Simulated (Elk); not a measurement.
CdTe: band gap against volume per atom

All-electron APW+lo DFT of a crystal at fixed atoms; Kohn-Sham levels at symmetry points; band -1 is the highest filled and +1 the lowest empty one at that point, spin up along a +z start moment, with the sphere and l that carry most of the state. The results are calculated, by Elk 11.2.3 patched.

Cell of the first row (space group F-43m, No. 216):
```
CELL_PARAMETERS angstrom
0.00000 3.21510 3.21510
3.21510 0.00000 3.21510
3.21510 3.21510 0.00000
ATOMIC_POSITIONS crystal
Cd 0.00000 0.00000 0.00000
Te 0.75000 0.75000 0.75000
```

Settings of every row: method all-electron APW+lo; functional PBE; relativity scalar; k mesh 7x7x7; filling fermi-dirac; smearing width 0.0272 eV; radius times cutoff 8; density cutoff 16 1/bohr; wave l max 10; potential l max 7; inner l max 3; radial mesh scale 2; empty states per atom 8; radial step 4; loop limit 120; point nuclei yes; added local orbitals none.

Atom:
```
element  start moment (sign of the seed field)  sphere radius (Å)
     Cd                                      0             1.3071
     Te                                      0             1.3071
```

Limits: no spin-orbit coupling on heavy atoms; semilocal functionals tend to give too small a gap.

```
row  volume per atom (Å³)  band gap (eV)  smallest direct gap on path (eV)
  1                33.234          0.831                             0.831
  2                33.942          0.767                             0.767
  3                34.649          0.704                             0.704
  4                35.002          0.674                             0.674
  5                35.356          0.644                             0.644
  6                35.709              ?                                 ?
  7                36.063          0.586                             0.586
  8                 36.77          0.529                             0.529
  9                37.477          0.473                             0.473
```

Question: what band gap should row 6 give?

Worked fit of band gap. Take t = volume per atom − 35, in Å³. The shown rows have t = -1.766, -1.058, -0.351, 0.002, 0.356, 1.063, 1.77, 2.477. Least squares give band gap = 0.6744 − 0.0855 × t + 0.00177 × t² eV; a straight line predicts inner rows, each left out in turn, worse (root mean square 0.0027 against 0.00052 eV). The rows lie off it by 0.000, 0.000, -0.001, 0.000, 0.000, 0.000, 0.000, 0.000. The withheld row has t = 0.709, so the fit gives 0.6744 − 0.0855 × (0.709) + 0.00177 × (0.709)² = 0.615 eV.

The calculation gave 0.615 eV. The fit meets it to the printed digit.

The other values of row 6: smallest direct gap on path 0.615 eV.

Run times: 9 timed runs behind this (inputs of 2 atoms) took 73 s to 2.9 min of wall time each (median 81 s), on one thread of Arm Neoverse N1. Launch command: `OMP_NUM_THREADS=1 elk`. The hosts were shared with other jobs.
